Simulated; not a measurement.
**GaSb: equation of state with r2SCAN**

GaSb:

```
CELL_PARAMETERS angstrom
0.00000 3.05900 3.05900
3.05900 0.00000 3.05900
3.05900 3.05900 0.00000
ATOMIC_POSITIONS crystal
Sb 0.75000 0.75000 0.75000
Ga 0.00000 0.00000 0.00000
```

| Quantity | Value |
| --- | --- |
| Program | unnamed code |
| Task | equation of state |
| Functional | r2SCAN |
| Potentials or basis | all-electron LAPW, scalar-relativistic |
| Basis error allowed | 0.001 eV/atom |
| k mesh | 8 × 8 × 8 |
| Occupations | fermi-dirac, width 0.05 eV |
| Spin | no spin polarisation |

| Property | Result |
| --- | --- |
| Equilibrium volume | 28.82 Å³/atom |
| Bulk modulus | 53 GPa |
| Pressure derivative of the bulk modulus | 5.0 |

Energy against volume, from the lowest point:
```
volume (Å³/atom)  energy (meV/atom)
          26.907              23.92
          27.480              11.15
          28.052               3.36
          28.625               0.00
          29.197               0.60
          29.770               4.70
          30.342              11.88
```

All runs of the series together: 5.6 min on 1 thread of Intel(R) Xeon(R) Processor @ 2.50GHz (Skylake/Cascade Lake), with other jobs on the host.

The run has no spin-orbit coupling, so splittings on Sb are missing. Zero-point motion and thermal expansion aren't in these numbers.
